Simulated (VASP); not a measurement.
A run of VASP 6.6.1 is set up as follows.

The input INCAR:

```
SYSTEM = TiSi
PREC = Accurate
ENCUT = 520
EDIFF = 1E-7
ISMEAR = -1
SIGMA = 0.05
LREAL = .FALSE.
LASPH = .TRUE.
NELM = 80
ALGO = Normal
ISIF = 2
LWAVE = .FALSE.
LCHARG = .FALSE.
LMAXMIX = 4
METAGGA = R2SCAN
LMIXTAU = .TRUE.
NBANDS = 15
```

File KPOINTS:

```
Automatic mesh
0
G
  7 10 10
  0 0 0
```

File POSCAR:

```
TiSi
1.0
    3.7989490000      0.0000000000      0.0000000000
    0.0000000000      1.8066970000      2.1394810000
    0.0000000000     -1.8066970000      2.1394810000
Ti Si
1 1
Direct
    0.0000000000      0.0448360000      0.0448360000
    0.5000000000      0.5566640000      0.5566640000
```

KPOINTS_OPT

```
path GXSRAZGYX1A1TY,ZT
20
line-mode
reciprocal
 0.0000000000  0.0000000000  0.0000000000  G
 0.0000000000  0.4282763720 -0.4282763720  X

 0.0000000000  0.4282763720 -0.4282763720  X
 0.0000000000  0.0000000000 -0.5000000000  S

 0.0000000000  0.0000000000 -0.5000000000  S
-0.5000000000  0.0000000000 -0.5000000000  R

-0.5000000000  0.0000000000 -0.5000000000  R
-0.5000000000  0.4282763720 -0.4282763720  A

-0.5000000000  0.4282763720 -0.4282763720  A
-0.5000000000  0.0000000000  0.0000000000  Z

-0.5000000000  0.0000000000  0.0000000000  Z
 0.0000000000  0.0000000000  0.0000000000  G

 0.0000000000  0.0000000000  0.0000000000  G
 0.0000000000 -0.5000000000 -0.5000000000  Y

 0.0000000000 -0.5000000000 -0.5000000000  Y
 0.0000000000 -0.4282763720 -0.5717236280  X1

 0.0000000000 -0.4282763720 -0.5717236280  X1
-0.5000000000 -0.4282763720 -0.5717236280  A1

-0.5000000000 -0.4282763720 -0.5717236280  A1
-0.5000000000 -0.5000000000 -0.5000000000  T

-0.5000000000 -0.5000000000 -0.5000000000  T
 0.0000000000 -0.5000000000 -0.5000000000  Y

-0.5000000000  0.0000000000  0.0000000000  Z
-0.5000000000 -0.5000000000 -0.5000000000  T
```

Potentials or basis: VASP PAW PBE potentials, release 64 (Ti_sv, Si).

Run with:

```sh
$ cat potpaw_PBE.64/Ti_sv/POTCAR potpaw_PBE.64/Si/POTCAR > POTCAR
$ mpirun -np 1 vasp_std > vasp.out
```

Question: Predict the largest force.

Answer: 0.048 eV/Å.

Question: Estimate the pressure.

Answer: -1.6 GPa.

Forces on the atoms (eV/Å):
```
Ti   0.000  0.000  0.048
Si   0.000  0.000 -0.048
```

Caveat: the PAW data sets were made with another functional, which shifts forces and pressure a little.

Time and hardware: the r2SCAN band structure behind this (2 atoms in its input) took 4.3 min of wall time on one MPI rank of Intel Xeon Platinum 8375C (Ice Lake). The host was shared with other jobs, which can slow a run.
